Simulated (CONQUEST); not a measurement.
## SiRu under changes of volume

One of the cells (12.399 Å³/atom); the others are scaled copies at fixed shape and fractional positions:

```xyz
2
Lattice="2.9161 0.0000 0.0000 0.0000 2.9161 0.0000 0.0000 0.0000 2.9161" Properties=species:S:1:pos:R:3 pbc="T T T"
Ru    0.0000    0.0000    0.0000
Si    1.4581    1.4581    1.4581
```

The cell comes from a database or a generator and needn't be the stable form of this composition.

| Quantity | Value |
| --- | --- |
| Program | CONQUEST 1.3 |
| Functional | PBEsol |
| Potentials or basis | PseudoDojo NC PBEsol, DZP, grid of 32 × 32 × 32 points |
| k mesh | 9 × 9 × 9 |
| Occupations | fermi-dirac, width 0.05 eV |
| Spin | no spin polarisation |

```csv
volume (Å³/atom),energy over the lowest point (meV/atom),pressure (GPa)
11.655,67.51,24.5
11.903,35.15,17.1
12.151,14.33,9.8
12.399,2.75,4.9
12.647,0.00,-1.6
12.895,6.07,-5.6
13.143,?,?
```

What does the run at 13.143 Å³/atom give?

Energy over the lowest point 18.13 meV/atom; pressure -10.4 GPa.

Worked out: A Birch-Murnaghan fit of order 3 (a polynomial in V^(-2/3)) to the other rows has its minimum at 12.59 Å³/atom with B0 = V·E''(V) = 275 GPa and B' = 3.5. It gives 19.31 meV/atom at 13.143 Å³/atom, against the run's 18.13, and -dE/dV = -10.9 GPa, against -10.4.

Energies are extrapolated to zero smearing.

Caveats: the basis of atomic orbitals isn't converged, which shifts pressures, moduli and gaps.

Cost: 7 timed runs behind this (PBEsol equation of state) took 58 to 74 s of wall time each (median 67 s), on one thread of Intel Xeon 6975P-C (Granite Rapids). Launch command: `OMP_NUM_THREADS=1 Conquest`. The hosts were shared with other jobs.
